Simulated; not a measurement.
Ga₂AsP (R3m) from a database structure, relaxed with r2SCAN, was run under altered settings. All numbers are computed, without spin polarisation but where a row says otherwise.

```yaml
crystal:
  lattice:
    - [1.96493, 1.13445, 6.41996]
    - [-1.96493, 1.13445, 6.41996]
    - [0.00000, -2.26890, 6.41996]
  atoms:
    - { symbol: Ga, position: [0.99761, 0.99761, 0.99761] }
    - { symbol: Ga, position: [0.50246, 0.50246, 0.50246] }
    - { symbol: P, position: [0.62505, 0.62505, 0.62505] }
    - { symbol: As, position: [0.12488, 0.12488, 0.12488] }
```

The base run's other keys:
```yaml
kpoints:
  mp_grid: { grid: [4, 4, 4] }
hamiltonian:
  xc: hse06
scf:
  occupations: { method: fixed }
  n_extra_bands: 5
```

It takes 17 iterations with 1701 plane waves at 420 eV and 13 k points, and leaves a mean stress of +0.81 GPa. The gap over this mesh is 1.893 eV. It ran on 4 threads of Arm Neoverse V2, on a shared host.

Outcomes, with energy and stress as changes against the base:
```
                                  setting    outcome  ΔF (meV/atom)  Δ mean stress (GPa)  gap on the mesh (eV)  iterations  wall time
 PBE hybrid, exx coeff 0.4, omega 0.5 1/Å  converged              –                 +0.3                 1.735          21       23 s
                scf.exx.ecutfock_ratio: 4  converged            0.0                  0.0                 1.893          17       20 s
    PBE hybrid, exx coeff 0.4, unscreened  converged              –                 -1.4                 3.538          21       24 s
PBE hybrid, exx coeff -0.2, omega 0.3 1/Å    refused              –                    –                     –           –     0.02 s
```
A dash marks a value that wasn't obtained or can't be compared. Stress is positive in compression. The base took 20 s.

- PBE hybrid, exx coeff 0.4, omega 0.5 1/Å. That is 40 % exact exchange, screened with ω = 0.5 1/Å, against HSE06's 25 % screened at 0.208 1/Å. The mean stress moves by +0.3 GPa and the gap on the mesh by -0.158 eV (to 1.735). Totals of different functionals aren't comparable.
- PBE hybrid, exx coeff 0.4, unscreened. That is 40 % exact exchange, at all ranges, against HSE06's 25 % screened at 0.208 1/Å. The mean stress moves by -1.4 GPa and the gap on the mesh by +1.645 eV (to 3.538). Totals of different functionals aren't comparable.
- PBE hybrid, exx coeff -0.2, omega 0.3 1/Å. It is rejected at once. Error: invalid value for `hamiltonian.xc.exx.coeff`: must be finite and in (0, 1]; got -0.2

Within 1 meV an atom, 0.1 GPa and 0.005 eV of the base stay: scf.exx.ecutfock_ratio: 4.

The runs are scalar-relativistic, without spin-orbit coupling.

The program warns that its thresholds are loose for a hybrid's stress.
